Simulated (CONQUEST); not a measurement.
AlSn: single point with PBEsol

AlSn:

```
Sn Al
1.0
     3.30685    0.00000    0.00000
     0.00000    4.19811    0.00000
     0.00000    0.00000    7.27133
Sn Al
2 2
Direct
  0.49587 0.49486 0.83427
  0.49587 0.99486 0.33427
  0.99455 0.00145 0.99718
  0.99455 0.50145 0.49718
```

The cell comes from a database or a generator and needn't be the stable form of this composition.

The cell isn't the ideal one: atoms moved at random, drawn with an rms of 0.05 Å.

```json
{
  "Program": "CONQUEST 1.3",
  "Task": "single point",
  "Functional": "PBEsol",
  "Potentials or basis": "PseudoDojo NC PBEsol, DZP, grid cutoff 120 Ha",
  "k mesh": "8 × 6 × 4",
  "Occupations": "fermi-dirac, width 0.05 eV",
  "Spin": "no spin polarisation"
}
```

```
Pressure               : -1.2 GPa
Largest force          : 0.096 eV/Å
Band gap on the k mesh : none (metal or under the smearing width)
```

Forces in eV/Å, atoms in the order of the input:
```
Sn  -0.008  0.077 -0.037
Sn  -0.008  0.077 -0.037
Al   0.010 -0.088  0.038
Al   0.010 -0.088  0.038
```

Stress tensor (GPa, compression positive):
```
-0.62  0.00  0.00
 0.00 -1.32 -0.39
 0.00 -0.39 -1.70
```

Levels at points of the mesh, in eV from the Fermi level:
```tsv
k point	band 14	band 15	band 16	band 17	band 18	band 19	band 20	band 21
(0.00, 0.00, 0.00)	-1.75	-0.22	-0.07	0.61	0.76	2.72	3.13	3.31
(0.00, 0.00, 0.50)	-3.79	-1.16	-1.16	1.28	1.28	3.36	3.36	5.38
(0.00, 0.50, 0.00)	-5.71	-3.26	-3.26	4.36	4.36	4.52	4.52	4.61
(0.00, 0.50, 0.50)	-6.22	-1.74	-1.71	0.62	0.69	4.55	4.64	6.53
(0.50, 0.00, 0.00)	-4.20	-3.07	-2.21	1.24	2.47	2.78	2.91	3.76
(0.50, 0.00, 0.50)	-5.50	-0.70	-0.70	0.28	0.28	1.87	1.87	2.99
(0.50, 0.50, 0.00)	-4.29	-2.59	-2.59	-1.74	-1.74	-0.18	-0.18	0.83
(0.50, 0.50, 0.50)	-4.13	-3.18	-3.09	-2.34	-2.24	1.25	1.28	2.48
```

Wall time 65 s on 1 thread of AMD EPYC 7R43 64-Core Processor (Zen 3) (shared host), peak memory 0.74 GiB.

Caveat: the box holds several primitive cells, so bands are folded and the points are those of the box's own zone; the basis of atomic orbitals isn't converged, which shifts pressures, moduli and gaps.
